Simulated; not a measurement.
**SiO2: energy along a strain**

SiO2, I-42d, a = 5.027 Å, c = 7.379 Å. This isn't the usual stable structure of the compound. The program: PBE, PAW, 420 eV, Γ-centred 6×6×6 mesh on 6 atoms, Gaussian smearing 0.05 eV; no spin polarisation. Cell vectors (Å): -2.513 2.513 3.689; 2.513 -2.513 3.689; 2.513 2.513 -3.689. The cell is strained by x per cent times the pattern (1 0 0 0 0 0) in the order xx yy zz yz xz xy (engineering shears), with fractional coordinates held. y is the free energy over the start, V0 = 15.537 Å³/atom.

| x (%) | y (meV/atom) |
| --- | --- |
| -2.00 | 5.58 |
| -1.50 | 3.14 |
| -1.00 | 1.41 |
| -0.50 | 0.36 |
| 0.00 | 0.00 |
| 0.50 | 0.32 |
| 1.00 | 1.30 |
| 1.50 | 2.93 |
| 1.75 | 3.97 |
| 2.00 | ? |

Question: Fit y = c1 x + c2 x² + c3 x³ to the other rows, get the stiffness along the pattern, and predict the missing energy.

Answer: Least squares on the rows shown. y = −0.03905 x + 1.347 x² − 0.01466 x³. The clamped-ion stiffness p·C·p = 2 × 13.47 eV × 160.2 / 15.537 Å³ = 278 GPa, which is C11 in these axes; c1 is there for the stress left in the start, which by itself gives a slope of -0.02 meV/atom per %. At x = 2.00 the fit asked for gives 5.19 meV/atom. The run gave 5.17 meV/atom, so the fit is 0.02 meV/atom too high, a small miss on the scale of the series.

Cost: 10 of the runs behind this (PBE single point; inputs of 6 atoms) needed 4.7 to 10 s of wall time each (median 7.1 s), on one thread of Arm Neoverse V2. Launch command: `dft run input.yaml --threads 1 --pin off --max-ram 2560MiB --backend cpu --events-out ev --progress --plain --runs-dir out`. The hosts were shared, so the times are rough. The program was a development build.
